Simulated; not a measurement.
**Settings and field gradients in Tl2S with Cu replacing Tl**

Cell: a supercell of Tl2S (space group P-3m1) built from an entry of the Crystallography Open Database (COD; perhaps a calculated or model structure), with all atoms left at the host's positions.

```xyz
36
Lattice="8.1000 0.0000 0.0000 -6.0750 10.5222 0.0000 0.0000 0.0000 12.1267" Properties=species:S:1:pos:R:3 pbc="T T T"
Cu    0.0000    2.3383    4.4008
Tl    0.0000    2.3383   10.4641
Tl   -2.0250    5.8457    4.4008
Tl   -2.0250    5.8457   10.4641
Tl   -4.0500    9.3531    4.4008
Tl   -4.0500    9.3531   10.4641
Tl    4.0500    2.3383    4.4008
Tl    4.0500    2.3383   10.4641
Tl    2.0250    5.8457    4.4008
Tl    2.0250    5.8457   10.4641
Tl    0.0000    9.3531    4.4008
Tl    0.0000    9.3531   10.4641
Tl    2.0250    1.1691    1.6626
Tl    2.0250    1.1691    7.7259
Tl    0.0000    4.6765    1.6626
Tl    0.0000    4.6765    7.7259
Tl   -2.0250    8.1839    1.6626
Tl   -2.0250    8.1839    7.7259
Tl    6.0750    1.1691    1.6626
Tl    6.0750    1.1691    7.7259
Tl    4.0500    4.6765    1.6626
Tl    4.0500    4.6765    7.7259
Tl    2.0250    8.1839    1.6626
Tl    2.0250    8.1839    7.7259
S     0.0000    0.0000    0.0000
S     0.0000    0.0000    6.0633
S    -2.0250    3.5074    0.0000
S    -2.0250    3.5074    6.0633
S    -4.0500    7.0148    0.0000
S    -4.0500    7.0148    6.0633
S     4.0500    0.0000    0.0000
S     4.0500    0.0000    6.0633
S     2.0250    3.5074    0.0000
S     2.0250    3.5074    6.0633
S     0.0000    7.0148    0.0000
S     0.0000    7.0148    6.0633
```

Sites (sets of like atoms) are named by element and the number of their first atom in this list.

Reference run. All values are calculated (DFT, PBE, plane waves and PAW, scalar-relativistic, 420 eV cutoff, Γ-centred 3×2×2 k-points, Fermi–Dirac smearing 0.01 eV), not measured.

It gives V_zz (10²¹ V/m²) Cu 0.77 (η 0.06), Tl22 -10.61 (η 0.06), S34 2.25 (η 0.47), among others. Each of these runs changes the input as listed (caps on SCF iterations aside):

A. hamiltonian.xc: pbe → scan0x
B. basis.ecutwfc: not typed → 120 eV

Q: How does each run end, and how far do the gradients move?

A: 

```
run   Cu V_zz (η)  Tl22 V_zz (η)  S34 V_zz (η)  largest change of a gradient tensor, all atoms                                                      note
  A             –              –             –                                               –         refused: hamiltonian.xc: unknown variant `scan0x`
  B  -1.68 (0.15)   -7.23 (0.47)   5.40 (0.12)                                            5.07  converged; cutoff below the recommended one; a gap opens
```

Run B moves a gradient tensor by up to 5.07, on Tl24 (V_zz from -10.35 to -7.16); against its own size the tensor moves most on Cu among sites above 0.3 (by 2.45, V_zz from 0.77 to -1.68). Run A holds an unknown functional. Run B holds a cutoff far too low, so its numbers aren't properties of the crystal.

On the reference run: The run isn't spin-polarised, and a state with spin may lie lower. The defect repeats with the cell of 36 atoms, so it feels its images: sites between two images don't show the values beside a lone defect, and zeros or small values of η there can come from the images' arrangement. S and Tl carry a gradient in the pure host already, so the values there aren't the defect's effect alone. The defect cell has no gap above 0.1 eV on its mesh, so the values can hang on the smearing and the k-mesh. Spin–orbit coupling is left out, which by the program's warning shifts gradients at and beside heavy atoms such as Tl by some per cent, and by up to a factor of two. The neighbours have not yet relaxed around the defect (largest force 0.91 eV/Å), so a real crystal will differ.
